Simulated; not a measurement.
The system is Ti2GeC.

```
CELL_PARAMETERS angstrom
3.08729 0.00000 0.00000
-1.54365 2.67367 0.00000
0.00000 0.00000 12.91561
ATOMIC_POSITIONS crystal
Ge 0.33333 0.66667 0.75000
Ge 0.66667 0.33333 0.25000
Ti 0.66667 0.33333 0.91066
Ti 0.33333 0.66667 0.08934
Ti 0.33333 0.66667 0.41066
Ti 0.66667 0.33333 0.58934
C 0.00000 0.00000 0.00000
C 0.00000 0.00000 0.50000
```

The cell is a database's computed one.

```yaml
Program: an electronic-structure code
Task: relaxation of cell and atoms
Functional: LDA
Potentials_or_basis: built-in PAW
Cutoff: "420 eV (not typed: the program's choice for these potentials)"
k_mesh: 10 × 10 × 2
Occupations: fermi-dirac, width 0.05 eV
Spin: no spin polarisation
```

At the start: volume 13.33 Å³/atom.

Problem. How do energy, volume and symmetry change on relaxing?

Solution. It ends after 8 steps and the volume is 12.69 Å³/atom (-4.8 %); space group P6_3/mmc (No. 194, to 0.05 Å).

The path:
```
step  energy change (eV)  largest force (eV/Å)  volume (Å³)
   1              0.0000                0.3970       106.61
   2             -0.1290                0.3758       100.14
   3             -0.1499                0.0032       101.62
   4             -0.1505                0.0014       101.58
   5             -0.1506                0.0001       101.56
   6             -0.1465                0.0001       101.56
   7             -0.1466                0.0000       101.53
   8             -0.1466                0.0000       101.53
```

Final structure:
```yaml
crystal:
  lattice:
    - [3.02861, 0.00000, 0.00000]
    - [-1.51430, 2.62285, 0.00000]
    - [0.00000, 0.00000, 12.78108]
  atoms:
    - { symbol: Ge, position: [0.33333, 0.66667, 0.75000] }
    - { symbol: Ge, position: [0.66667, 0.33333, 0.25000] }
    - { symbol: Ti, position: [0.66667, 0.33333, 0.91079] }
    - { symbol: Ti, position: [0.33333, 0.66667, 0.08921] }
    - { symbol: Ti, position: [0.33333, 0.66667, 0.41079] }
    - { symbol: Ti, position: [0.66667, 0.33333, 0.58921] }
    - { symbol: C, position: [0.00000, 0.00000, 0.00000] }
    - { symbol: C, position: [0.00000, 0.00000, 0.50000] }
```

Caveat: the plane-wave basis is chosen anew once the cell has moved, so the energies of steps on either side of that aren't comparable; the PAW data sets come from PBE, with cores solved anew for the run's functional, which leaves a small shift of forces and pressure.

Time and hardware: the LDA cell relaxation behind this (8 atoms in its input) took 19 s (wall time) on 4 threads of Arm Neoverse V2, with a peak memory of 0.45 GiB. Launch command: `dft run input.yaml --threads 4 --pin off --max-ram 11264MiB --backend cpu --events-out ev --progress --plain --runs-dir out`. The host was shared, so the time is rough. The program was a development build.
